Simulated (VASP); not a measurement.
Here is a VASP 6.6.1 calculation.

POSCAR

```
In2Au
1.0
    0.0000000000      3.2694700000      3.2694700000
    3.2694700000      0.0000000000      3.2694700000
    3.2694700000      3.2694700000      0.0000000000
In Au
2 1
Direct
    0.7500000000      0.7500000000      0.7500000000
    0.2500000000      0.2500000000      0.2500000000
    0.0000000000      0.0000000000      0.0000000000
```

File INCAR.step1:

```
ALGO     = Normal         # electronic algorithm
EDIFF    = 1E-5           # SCF threshold, eV
ENCUT    = 520            # plane-wave cutoff, eV
GGA      = PE             # functional
ISIF     = 2              # what is computed and relaxed
ISMEAR   = 0              # smearing method
LASPH    = True           # aspherical terms in the spheres
LREAL    = False          # projectors in reciprocal space
LWAVE    = True           # write WAVECAR
NBANDS   = 26             # bands
NELM     = 80             # most SCF steps
PREC     = Accurate       # precision mode
SIGMA    = 0.1            # smearing width, eV
```

The input INCAR.step2:

```
ALGO     = Normal         # electronic algorithm
EDIFF    = 1E-7           # SCF threshold, eV
ENCUT    = 520            # plane-wave cutoff, eV
GGA      = PE             # functional
HFSCREEN = 0.2            # screening, 1/A
ISIF     = 2              # what is computed and relaxed
ISMEAR   = 0              # smearing method
ISTART   = 1            
LASPH    = True           # aspherical terms in the spheres
LCHARG   = True           # write CHGCAR
LELF     = True           # ELF
LHFCALC  = True           # exact exchange
LREAL    = False          # projectors in reciprocal space
LVHAR    = True         
LWAVE    = False          # write WAVECAR
NBANDS   = 26             # bands
NELM     = 80             # most SCF steps
PREC     = Accurate       # precision mode
PRECFOCK = Fast         
SIGMA    = 0.1            # smearing width, eV
```

KPOINTS

```
k-points
0
Gamma
  6 6 6
```

Potentials or basis: VASP PAW PBE potentials, release 64 (In_d, Au).

Command:

```bash
$ cat potpaw_PBE.64/In_d/POTCAR potpaw_PBE.64/Au/POTCAR > POTCAR
$ cp INCAR.step1 INCAR
$ mpirun -np 1 vasp_std > vasp.out
$ cp INCAR.step2 INCAR
$ mpirun -np 1 vasp_std > vasp.out
```

(1) Predict the band gap on the k mesh.

(2) What does it give for the pressure?

## Answers

(1) none (metal or under the smearing width).

(2) 1.8 GPa.

Caveat: the PAW data sets were made with another functional, which shifts forces and pressure a little.

The HSE06 single point behind this (3 atoms in its input) took 1.8 h (wall time) on one MPI rank of Intel Xeon Platinum 8488C (Sapphire Rapids). The host was shared with other jobs, which can slow a run.
